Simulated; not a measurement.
Input and command of a plane-wave DFT calculation:

```yaml
crystal:
  lattice:
    - [3.470578854, 0.0, 0.0]
    - [0.0, 3.470578854, 0.0]
    - [0.0, 0.0, 11.070139553]
  atoms:
    - { symbol: Ge, position: [-0.0149720051, -0.0149720051, 0.4953061545] }
    - { symbol: Ge, position: [0.5, 0.5, 0.0] }
    - { symbol: S, position: [0.0, 0.5, 0.8716955359] }
    - { symbol: S, position: [0.0, 0.5, 0.3716955359] }
    - { symbol: S, position: [0.5, 0.0, 0.6283044641] }
    - { symbol: S, position: [0.5, 0.0, 0.1283044641] }
basis:
  ecutwfc: 420
kpoints:
  mp_grid: { grid: [8, 8, 4] }
hamiltonian:
  xc: pbesol
scf:
  occupations: { method: gaussian, width: 0.05 }
output:
  forces: true
  stress: true
  eigenvalues: true
```

```bash
dft run input.yaml --threads 1 --pin off --max-ram 2560MiB --backend cpu --events-out ev --progress --plain --runs-dir out
```

Processor: Arm Neoverse V2, 1 thread, on a host shared with other jobs.

Task: Estimate time, memory and problem size.

Result: About 43 s on 1 thread of Arm Neoverse V2, with other jobs on the host, peak memory 0.62 GiB. It solves 32 bands at 132 k points (the mesh reduced by the symmetry that the task leaves, which can be less than the crystal's) with about 2593 plane waves, in 7 SCF iterations.
